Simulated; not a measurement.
CsGeI₃ from LDA upwards

Start: a database entry of this compound, its volume slightly rescaled.

```yaml
crystal:
  lattice:
    - [4.20863, 2.42985, 3.56159]
    - [-4.20863, 2.42985, 3.56159]
    - [0.00000, -4.85971, 3.56159]
  atoms:
    - { symbol: I, position: [0.50693, 0.99874, 0.50693] }
    - { symbol: I, position: [0.50693, 0.50693, 0.99874] }
    - { symbol: I, position: [0.99874, 0.50693, 0.50693] }
    - { symbol: Cs, position: [0.01000, 0.01000, 0.01000] }
    - { symbol: Ge, position: [0.53943, 0.53943, 0.53943] }
```

Atoms and cell were relaxed at zero pressure with plane-wave PAW DFT (one set of PAW datasets, made under PBE, for all functionals; 420 eV, r2SCAN 500 eV; 4×4×4 Γ-centred mesh, fermi-dirac occupations of width 0.020 eV; no spin polarisation, no spin-orbit coupling, no dispersion correction), keeping the symmetry (R3m, No. 160).

**Question.** Which functional gives the smallest cell, and how wide is the spread?

**Answer.** The relaxed conventional cells:

```csv
functional,a (Å),c (Å),volume (Å³/atom),formation energy (eV/atom)
LDA,8.129,10.252,39.11,-0.825
PBEsol,8.265,10.518,41.48,-0.828
PBE,8.519,11.130,46.63,-0.848
r2SCAN,8.466,10.934,45.25,-0.932
```

LDA gives the smallest volume and PBE the largest, 19.2 % more, the usual order, since LDA overbinds and PBE's gradient terms loosen the lattice. PBEsol lies 6.1 % and r2SCAN 15.7 % over LDA. The formation energies span 0.11 eV an atom, lowest under r2SCAN.

Caveats: each relaxation keeps the start's symmetry, so a distorted cell may lie lower; computed cells are at 0 K with fixed nuclei; no spin-orbit coupling, which moves formation energies of heavy elements; formation energies are at zero smearing against the elements' usual phases under the same functional, gases as free molecules, uncorrected.

Run times: 5 timed runs behind this (inputs of 5 atoms) needed 24 to 60 s of wall time each (median 47 s), on 2 threads of Intel Xeon Platinum 8488C (Sapphire Rapids). Launch command: `dft run input.yaml --threads 2 --pin off --max-ram 5632MiB --backend cpu --events-out ev --progress --plain --runs-dir out`. The hosts were shared, so the times are rough. The program was a development build.
